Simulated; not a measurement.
Write the native input for the program that does the following.

- Task: single point
- Functional: PBE
- Potentials or basis: built-in PAW
- Cutoff: 420 eV (not typed: the program's choice for these potentials)
- k mesh: 10 × 6 × 6
- Occupations: fermi-dirac, width 0.05 eV
- Spin: no spin polarisation

Crystal: WO2.

```xyz
6
Lattice="3.2126 0.0000 0.0000 0.0000 4.8370 0.0000 -3.1779 0.0000 4.8044" Properties=species:S:1:pos:R:3 pbc="T T T"
W    -1.5889    0.0000    2.4022
W     0.0000    2.4185    0.0000
O     0.0360    3.8806    3.3826
O    -1.5903    1.4621    3.8241
O    -0.0013    0.9565    1.4219
O     1.6250    3.3750    0.9803
```

The cell comes from a database or a generator and needn't be the stable form of this composition.

These files were run (other wordings do the same):

input.yaml

```yaml
crystal:
  lattice:
    - [3.2125574343, 0.0, 0.0]
    - [0.0, 4.837014, 0.0]
    - [-3.1778773065, 0.0, 4.8044465663]
  atoms:
    - { symbol: W, position: [0.0, 0.0, 0.5] }
    - { symbol: W, position: [0.0, 0.5, 0.0] }
    - { symbol: O, position: [0.707661, 0.802264, 0.7040495] }
    - { symbol: O, position: [0.292339, 0.302264, 0.7959505] }
    - { symbol: O, position: [0.292339, 0.197736, 0.2959505] }
    - { symbol: O, position: [0.707661, 0.697736, 0.2040495] }
hamiltonian:
  xc: pbe
  pseudopotentials: { kind: paw }
kpoints:
  mp_grid: { grid: [10, 6, 6] }
scf:
  occupations: { method: fermi_dirac, width: 0.05 }
output:
  forces: true
  stress: true
  eigenvalues: true
```

Potentials or basis: built-in PAW.

Command:

```console
$ dft run input.yaml --threads 2 --pin off --max-ram 5120MiB --backend cpu --events-out ev --progress --plain --runs-dir out
```

Results of the run:

* Pressure: -18.7 GPa
* Largest force: 0.285 eV/Å
* Band gap on the k mesh: none (metal or under the smearing width)

Caveat: so large a pressure means that the cell lies far from this level's equilibrium, or that cutoff or potentials fall short; the pressure holds a Pulay correction of +0.7 GPa for the finite cutoff.

Run time: 8.1 s on 2 threads of Intel(R) Xeon(R) Processor @ 2.70GHz, with other jobs on the host, peak memory 0.52 GiB.
